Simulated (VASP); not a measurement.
Set up this calculation in VASP 6.6.1, as the native input.

| Quantity | Value |
| --- | --- |
| Task | band structure |
| Functional | PBE |
| Potentials or basis | VASP PAW PBE potentials, release 64 (Pt, Mn_pv) |
| Cutoff | 520 eV |
| k mesh | 9 × 9 × 7 |
| Occupations | fermi-dirac, width 0.05 eV |
| Spin | collinear spin, ferromagnetic start |
| Starting moments | [0.0, 4.0] μB |
| Further INCAR settings | ALGO = Fast; EDIFF = 1e-06; NBANDS = 22 |

Crystal: MnPt.

```xyz
2
Lattice="2.8300 0.0000 0.0000 0.0000 2.8300 0.0000 0.0000 0.0000 3.6600" Properties=species:S:1:pos:R:3 pbc="T T T"
Pt    1.4150    1.4150    1.8300
Mn    0.0000    0.0000    0.0000
```

The input as run:

POSCAR

```
MnPt
1.0
    2.8300000000      0.0000000000      0.0000000000
    0.0000000000      2.8300000000      0.0000000000
    0.0000000000      0.0000000000      3.6600000000
Pt Mn
1 1
Direct
    0.5000000000      0.5000000000      0.5000000000
    0.0000000000      0.0000000000      0.0000000000
```

INCAR.step1

```
SYSTEM = MnPt
  ALGO = Fast
  EDIFF = 1E-6
  ENCUT = 520
  GGA = PE
  ISIF = 2
  ISMEAR = -1
  ISPIN = 2
  LASPH = .TRUE.
  LCHARG = .TRUE.
  LMAXMIX = 4
  LORBIT = 11
  LREAL = .FALSE.
  LWAVE = .FALSE.
  MAGMOM = 0 4
  NBANDS = 22
  NELM = 150
  PREC = Accurate
  SIGMA = 0.05
```

KPOINTS.step1

```
k-points
0
G
  9 9 7
  0 0 0
```

INCAR.step2

```
SYSTEM = MnPt
  ALGO = Fast
  EDIFF = 1E-6
  ENCUT = 520
  GGA = PE
  ICHARG = 11
  ISIF = 2
  ISMEAR = 0
  ISPIN = 2
  LASPH = .TRUE.
  LCHARG = .FALSE.
  LMAXMIX = 4
  LORBIT = 11
  LREAL = .FALSE.
  LWAVE = .FALSE.
  MAGMOM = 0 4
  NBANDS = 22
  NELM = 150
  PREC = Accurate
  SIGMA = 0.05
```

KPOINTS.step2

```
path GXMGZRAZ,XR,MA
20
line-mode
reciprocal
 0.0000000000  0.0000000000  0.0000000000  G
 0.0000000000  0.5000000000  0.0000000000  X

 0.0000000000  0.5000000000  0.0000000000  X
 0.5000000000  0.5000000000  0.0000000000  M

 0.5000000000  0.5000000000  0.0000000000  M
 0.0000000000  0.0000000000  0.0000000000  G

 0.0000000000  0.0000000000  0.0000000000  G
 0.0000000000  0.0000000000  0.5000000000  Z

 0.0000000000  0.0000000000  0.5000000000  Z
 0.0000000000  0.5000000000  0.5000000000  R

 0.0000000000  0.5000000000  0.5000000000  R
 0.5000000000  0.5000000000  0.5000000000  A

 0.5000000000  0.5000000000  0.5000000000  A
 0.0000000000  0.0000000000  0.5000000000  Z

 0.0000000000  0.5000000000  0.0000000000  X
 0.0000000000  0.5000000000  0.5000000000  R

 0.5000000000  0.5000000000  0.0000000000  M
 0.5000000000  0.5000000000  0.5000000000  A
```

Potentials or basis: VASP PAW PBE potentials, release 64 (Pt, Mn_pv).

Command:

```bash
$ cat potpaw_PBE.64/Pt/POTCAR potpaw_PBE.64/Mn_pv/POTCAR > POTCAR
$ cp INCAR.step1 INCAR
$ cp KPOINTS.step1 KPOINTS
$ mpirun -np 1 vasp_std > vasp.out
$ cp INCAR.step2 INCAR
$ cp KPOINTS.step2 KPOINTS
$ mpirun -np 1 vasp_std > vasp.out
```

Results of the run:

```json
{
  "Band gap along the path": "none (metal or under the smearing width)",
  "Net moment": "4.17 μB per cell"
}
```

Caveat: the log is that of the step along the path at fixed density, whose energy, stress, charges and moments have no meaning; spin-orbit coupling is left out, which moves the levels of the heavy elements.

It took 2.8 min on 1 thread of AMD EPYC 7R43 64-Core Processor (Zen 3), on a shared host, peak memory 0.25 GiB.
